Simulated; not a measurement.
**Polymorphs of TaSb2**

Level of theory: DFT PBE, scalar-relativistic, plane waves, PAW. Settings: cutoff 420 eV, Γ-centred meshes no coarser than 0.19 Å⁻¹ for metals and 0.3 Å⁻¹ for insulators (2π included), Gaussian smearing.

Temperature and zero-point effects are left out. The comparison covers the computed candidates alone. The k mesh leaves about 4 meV/atom of noise in metals. Weakly bound directions are ill-defined at this level, which has no dispersion term (TaSb2 R3m). Spin–orbit coupling is left out. No run is spin-polarised.

```csv
#,started from,space group,atoms,V (Å³/atom),ΔE (meV/atom),gap on mesh (eV)
1,database cell,C2/m (No. 12),6,23.0,0,0.00
2,"3R molybdenite type, changed",R3m (No. 160),3,25.9,256,0.00
3,MoSi2 (C11b) type,I4/mmm (No. 139),3,22.5,292,0.00
4,"anatase type, changed",I4_1/amd (No. 141),6,24.3,392,0.00
5,sites of a reported TbCd2 cell,P6/mmm (No. 191),3,23.1,835,0.00
6,cuprite type,Pn-3m (No. 224),6,37.2,1024,0.00
```

The lowest structure: Space group C2/m (No. 12), monoclinic, a = 10.348 Å, b = 3.692 Å, c = 8.384 Å, β = 120.5°. Ta has 8 Sb at 2.87–3.01 Å, 1 Ta at 3.12 Å and 2 Ta at 3.69 Å; Sb on Wyckoff site i (2 atoms of the primitive cell) has 1 Sb at 2.82 Å, 3 Ta at 2.87–2.92 Å and 2 Sb at 3.07 Å; Sb on Wyckoff site i (2 atoms of the primitive cell) has 5 Ta at 2.94–3.01 Å and 3 Sb at 3.34 Å (next Sb at 3.64 Å). Its energy against the elements is -0.14 eV/atom. Formation energies are uncorrected and refer to the lowest elemental structures computed at the same level.

Space group C2/m (No. 12). a = 10.348 Å, b = 3.692 Å, c = 8.384 Å, α = 90.00°, β = 120.46°, γ = 90.00°
```json
{"atom": "Ta", "site": "4i", "symmetry": "m", "x": "0.3495", "y": "0.5000", "z": "0.8116"}
{"atom": "Sb", "site": "4i", "symmetry": "m", "x": "0.1483", "y": "0.0000", "z": "0.5348"}
{"atom": "Sb", "site": "4i", "symmetry": "m", "x": "0.9051", "y": "0.5000", "z": "0.1124"}
```

The second: Space group R3m (No. 160), trigonal, a = 3.232 Å, c = 25.760 Å. Ta has 6 Sb at 2.94–2.95 Å and 6 Ta at 3.23 Å; around Sb on Wyckoff site a (1 atom of the primitive cell) lie 3 Ta at 2.94 Å and 6 Sb at 3.23 Å; Sb on Wyckoff site a (1 atom of the primitive cell) has 3 Ta at 2.95 Å and 6 Sb at 3.23 Å.

Timing: 11 of the runs behind this took 5.4 s to 11 min of wall time each (median 2.4 min), on 1 to 4 threads of various Arm Neoverse and Intel Xeon processors (where recorded). Launch command of the longest: `dft run input.yaml --threads 1 --pin off --max-ram 2560MiB --backend cpu --events-out ev --progress --plain --runs-dir out`. Some hosts were shared, so the times are rough. The program was a development build.
